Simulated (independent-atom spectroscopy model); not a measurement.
**Tl₃AsS₃: photoelectron survey**

Material: Tl₃AsS₃, density 7.046 g/cm³ (from a cell in the Crystallography Open Database). Peak areas are calculated for a homogeneous solid (computed cross sections, dipole angular factors, TPP-2M paths, tabulated binding energies of the elements, no chemical shifts). The TPP-2M gap parameter is set to 0, which shortens the paths if the solid is an insulator. Listed are full shells bound by more than 14 eV, with kinetic energy above 150 eV and area above 1 % of the strongest (a doublet is listed only if both partners pass the cuts on binding and kinetic energy, and then whole if its stronger partner passes 1 %); Auger lines and the 2s levels of N, O and F are left out, and shallow levels are bands in real solids.

Conditions: photon energy 1253.6 eV, 45° between source and analyser.

| binding energy (eV) | assignment | relative intensity |
| --- | --- | --- |
| 41.7 | As 3d | 5.8 |
| 73.5 | Tl 5p3/2 | 8.2 |
| 94.6 | Tl 5p1/2 | 3.1 |
| 117.8 | Tl 4f7/2 | 100.0 |
| 122.2 | Tl 4f5/2 | 78.1 |
| 136.0 | Tl 5s | 3.1 |
| 141.2 | As 3p3/2 | 6.2 |
| 146.2 | As 3p1/2 | 3.2 |
| 162.5 | S 2p3/2 | 9.2 |
| 163.6 | S 2p1/2 | 4.7 |
| 204.7 | As 3s | 2.6 |
| 230.9 | S 2s | 8.7 |
| 385.0 | Tl 4d5/2 | 70.3 |
| 405.7 | Tl 4d3/2 | 47.4 |
| 609.5 | Tl 4p3/2 | 26.7 |
| 720.5 | Tl 4p1/2 | 7.3 |
| 846.2 | Tl 4s | 5.5 |

Task: How do the shares of the listed intensity compare with the atomic fractions?

Result: Tl: 89.7 % of the intensity, 42.9 % of the atoms; S: 5.8 % of the intensity, 42.9 % of the atoms; As: 4.5 % of the intensity, 14.3 % of the atoms. Subshell cross sections and mean free paths differ from peak to peak.
